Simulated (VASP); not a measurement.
A run of VASP 6.6.1 is set up as follows.

POSCAR

```
NaBi
1.0
    3.4052036200      0.0000000000      0.0000000000
    0.0000000000      3.4052036200      0.0000000000
    0.0000000000      0.0000000000      4.8671386200
Na Bi
1 1
Direct
    0.5000000000      0.5000000000      0.5000000000
    0.0000000000      0.0000000000      0.0000000000
```

Contents of INCAR.step1:

```
SYSTEM = NaBi
PREC = Accurate
ENCUT = 600
EDIFF = 1E-8
ISMEAR = 0
SIGMA = 0.1
LREAL = .FALSE.
LASPH = .TRUE.
NELM = 100
ALGO = Fast
ISIF = 3
LWAVE = .FALSE.
LCHARG = .FALSE.
GGA = CA
IBRION = 2
NSW = 40
EDIFFG = -0.002
```

INCAR.step2

```
SYSTEM = NaBi
PREC = Accurate
ENCUT = 600
EDIFF = 1E-8
ISMEAR = 0
SIGMA = 0.1
LREAL = .FALSE.
LASPH = .TRUE.
NELM = 100
ALGO = Fast
ISIF = 3
LWAVE = .FALSE.
LCHARG = .FALSE.
GGA = CA
IBRION = 6
NFREE = 2
POTIM = 0.015
NSW = 1
```

The input KPOINTS:

```
Automatic mesh
0
G
  9 9 7
  0 0 0
```

Potentials or basis: VASP PAW LDA potentials, release 64 (Na_pv, Bi_d).

Launch:

```console
$ cat potpaw_LDA.64/Na_pv/POTCAR potpaw_LDA.64/Bi_d/POTCAR > POTCAR
$ cp INCAR.step1 INCAR
$ mpirun -np 1 vasp_std > vasp.out
$ cp CONTCAR POSCAR
$ cp INCAR.step2 INCAR
$ mpirun -np 1 vasp_std > vasp.out
```

**Question.** What does it give for the Voigt bulk modulus?

**Answer.** 37 GPa.

**Question.** What does it give for the highest phonon frequency at Γ, LO-TO splitting left out?

**Answer.** 167 cm⁻¹.

**Question.** Estimate the space group after relaxing (to 0.05 Å).

**Answer.** P4/mmm (No. 123).

Phonon frequencies in cm⁻¹ (negative: imaginary):
| q point | frequencies |
| --- | --- |
| (0.000, 0.000, 0.000) | 0 0 0 106 106 167 |

The LDA elastic-constant run behind this (2 atoms in its input) needed 16 min of wall time on one MPI rank of Intel Xeon Platinum 8559C (Emerald Rapids). The host was shared with other jobs.
